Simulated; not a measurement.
Input and command of a calculation (plane waves; scalar-relativistic PAW potentials unless the input names others):

```yaml
crystal:
  lattice:
    - [4.1635147855, 0.0, 0.0]
    - [0.0, 4.5220906641, 0.0]
    - [0.0, 0.0, 2.7360817775]
  atoms:
    - { symbol: Fe, position: [0.2443734813, 0.6510335746, 0.0], spin: 1.73 }
    - { symbol: Fe, position: [0.7556265187, 0.3489664254, 0.0], spin: 1.73 }
    - { symbol: Fe, position: [0.2556265187, 0.1510335746, 0.5], spin: 1.73 }
    - { symbol: Fe, position: [0.7443734813, 0.8489664254, 0.5], spin: 1.73 }
    - { symbol: C, position: [0.0, 0.0, 0.0], spin: -0.12 }
    - { symbol: C, position: [0.5, 0.5, 0.5], spin: -0.12 }
basis:
  ecutwfc: 420
kpoints:
  mp_grid: { grid: [8, 8, 12] }
hamiltonian:
  xc: pbe
scf:
  occupations: { method: gaussian, width: 0.1 }
  max_iter: 2
output:
  forces: true
  eigenvalues: true
  stress: true
magnetization:
  spin_polarized: true
relax:
  adjacent_minimum: "off"
  f_tol: 0.01
  max_steps: 30
  cell: { stress_tol: 0.1, fix: [volume] }
```

```bash
dft run input.yaml --threads 2 --pin off --max-ram 5120MiB --backend cpu --events-out ev --progress --plain --runs-dir out
```

Abridged log:
```
The last accepted step is kept in <dir> (removed where the run ends without a failure and the disk answers)
Pseudopotentials: kind: paw
Pseudopotential: Fe, paw, valence charge 16, recommended cutoff 420 eV (normal)
Pseudopotential: C, paw, valence charge 4, recommended cutoff 420 eV (normal)
Functional definition: PBE
Crystal: 6 atoms, lattice volume = 51.514 Å³
Basis set: ecut = 420 eV, 999 PW (Γ), exchange–correlation on 60×64×40 points (8 copies of the dense FFT grid, shifted against one another)
Bands: 48, of which v1, the nominal top of the filled ones, is band 36 counted from 1 (35 counted from 0)
Symmetry: 8 space group operations
Space group: Pnnm (ITA 58), of the structure as read, at distance tolerance 3.7e-5 Å
Magnetic group: BNS 58.393 (UNI 491), of the structure as read, at distance tolerance 3.7e-5 Å
k-points: 175 of 768
Initial density: superposition of atomic densities (chi_scale 0.1, normalization cell, long waves kept (reshape's long-wave potential 0.00 eV rms))
Starting moments: Σ|m| = 7.16 μB on 6 of 6 sites
Initial wavefunctions: pseudopotential atomic-orbital guess
Functional: x = pbe(κ = 0.804, μ = 0.21951497), c = pbe(β = 0.06672455)
SCF iter   1: F=—  HF=-18404.310091 eV  |F-HF|=—  |Δ(HF+E_count)|=         —  Δρ=5.12e-2 (↑3.48e-2 ↓5.12e-2) dr2=2.43e0  dr2_m=1.72e-1  M=6.152 μB ∫|m|=6.615 μB  β_m=0.30  ethr=3.10e-3  ⟨swp⟩=5.7  Hψ=152152  notcnv=0
Mixer restart at iter 1: flushing history
spin=Collinear: Kerker preconditioning applied to the charge; magnetization (m = ρ↑ − ρ↓) channel mixes plain (no charge-response kernel on spin).
SCF iter   2: F=—  HF=-18412.375448 eV  |F-HF|=—  |Δ(HF+E_count)|=    8.07e0  Δρ=3.01e-2 (↑2.32e-2 ↓3.01e-2) dr2=9.23e-1  dr2_m=1.18e-1  M=6.133 μB ∫|m|=6.647 μB  β_m=0.51  ethr=3.10e-3  ⟨swp⟩=4.7  Hψ=110888  notcnv=0
```

**Question.** What is wrong with this input?

**Answer.** The fault is too few SCF iterations (scf.max_iter: not typed → 2, the first being the value of the sound run). Setting it back cures it. The log, from which this was withheld above, says: «Error: did not converge after 2 iterations: dr2 = 9.23e-1 (threshold 1.00e-7), under the density mixer `msr1`, which `scf.mixing.algorithm: auto` chose by the deck's other keys (type `scf.mixing.algorithm: msr1` to keep it); raise `scf.max_iter`, which need not help a stalled SCF, or adjust the mixing (`scf.mixing`) or, under a smearing, its width (`scf.occupations.width` …» The run stopped without converging. A reference run from the same start on usual settings converged, and the end of its own relaxation has pressure 26.09 GPa, largest force 0.003 eV/Å, no gap on the mesh (its cell was held, or driven to that pressure on purpose).

It took 18 s on 2 threads of Arm Neoverse V2 (shared host), peak memory 0.8 GiB.